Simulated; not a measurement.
## ⁷³Ge nuclear quadrupole resonance in CaGe2O5

Cell: a Materials Project structure (computed, not necessarily an observed phase), atoms as given.

Space group C2/c (No. 15); a = 6.5634, b = 8.8060, c = 6.8958 Å, β = 113.19°.

| site | Wyckoff | site symmetry | x | y | z |
| --- | --- | --- | --- | --- | --- |
| Ca | 4e | 2 | 0.5000 | 0.8290 | 0.7500 |
| Ge3 | 4e | 2 | 0.5000 | 0.8151 | 0.2500 |
| Ge5 | 4a | -1 | 0.0000 | 0.0000 | 0.0000 |
| O7 | 8f | 1 | 0.3949 | 0.2980 | 0.8988 |
| O11 | 8f | 1 | 0.3066 | 0.9402 | 0.0734 |
| O13 | 4e | 2 | 0.5000 | 0.5687 | 0.7500 |

One atom of each set is listed; the run and its k-mesh use a cell of 16 atoms with edges of 5.49, 5.49, 6.90 Å.

All values are calculated (DFT, r2SCAN, plane waves and PAW, scalar-relativistic, 500 eV cutoff, Γ-centred 5×5×4 k-points, Fermi–Dirac smearing 0.02 eV), not measured.

⁷³Ge: I = 9/2, Q = -196.0 mb (year-2017 value). Static lattice, zero field.

Sites with a gradient: Ge3 (2 atoms; 4 O at 1.75–1.76 Å); Ge5 (2 atoms; 6 O at 1.83–1.94 Å).

(1) The simulated spectrum has lines at 1.07, 1.17, 1.57, 1.70, 2.09, 2.23, 3.88, 5.86, 7.82 MHz. Sort them into the sets that belong together, and say which site each set most likely comes from.

Results:

(1) For I = 9/2 and η = 0 the lines are |C_Q|/24 times 1, 2, 3 and 4; η shifts the lowest up most. At large η the states mix, and weaker lines appear at sums of the main ones; lines under 5 % of the strongest are left out. Ge3: 1.07, 1.17, 1.57, 1.70, 2.23 MHz (|C_Q| = 11.0 MHz, η = 0.91). Ge5: 2.09, 3.88, 5.86, 7.82 MHz (|C_Q| = 47.0 MHz, η = 0.09).

The sites follow from the calculation. Like point charges on the first shell alone (each adding as 1/d³) would give the same order.

Hardware: 1 thread of Arm Neoverse V2 (aarch64; 8 cores open to the job, memory cap 2.5 GiB, no GPU), a shared host with a load of 0.5 a core. Wall time 95 s, CPU time 95 s, peak memory 1.1 GiB.
